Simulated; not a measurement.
## CoNi₂O₄: pressure against volume

CoNi₂O₄, Fd-3m, a = 8.174 Å. The structure is a Materials Project entry; whether it is the stable form wasn't checked. The program: PBE, PAW, 420 eV, Γ-centred 8×8×8 mesh on 14 atoms, Gaussian smearing 0.10 eV; collinear spin, largest moment 2.3 μB. Shape and atoms are relaxed at each volume; pressure is positive in compression.

```
V (Å³/atom) P (GPa)
      8.584    32.77
      8.876    22.47
      9.169    13.73
      9.462        ?
      9.754     0.01
     10.047    -5.34
     10.340    -9.86
     10.730   -14.85
```

Take V0 = 9.754 Å³/atom, count pressures from its P0 = 0.01 GPa, fit the third-order Birch–Murnaghan form to the other rows, and predict the missing pressure.

With the Eulerian strain f = ½[(V0/V)^(2/3) − 1] and y = (P − P0)/[3f(1 + 2f)^(5/2)], the form is the line y = B0 + 1.5 B0 (B0′ − 4) f. Rows (f, y): 0.04446, 198.5; 0.03245, 197.2; 0.02105, 196.0; -0.00977, 191.8; -0.01907, 190.1; -0.03080, 188.5. Means f = 0.006387, y = 193.68; Σ(Δf)² = 0.004636, ΣΔfΔy = 0.6234; the slope is their ratio. y = 192.8 + 134.5 f GPa, so B0 = 192.8 GPa and B0′ = 4 + 2 × (134.5)/(3 × 192.8) = 4.47. At V = 9.462, f = 0.01023, y = 194.18 and P = 6.28 GPa. The run gave 6.31 GPa, so the fit is 0.03 GPa too low, within twice the rms miss on the fitted rows (0.02 GPa). Note that the largest moment runs from 2.07 to 2.44 μB along the series.

The largest moment runs from 2.07 to 2.44 μB along the series, so B0 and B0′ hold the change of the moment too.

Cost: 8 runs of about 40 core-minutes in all, on Arm Neoverse V1 (shared hosts).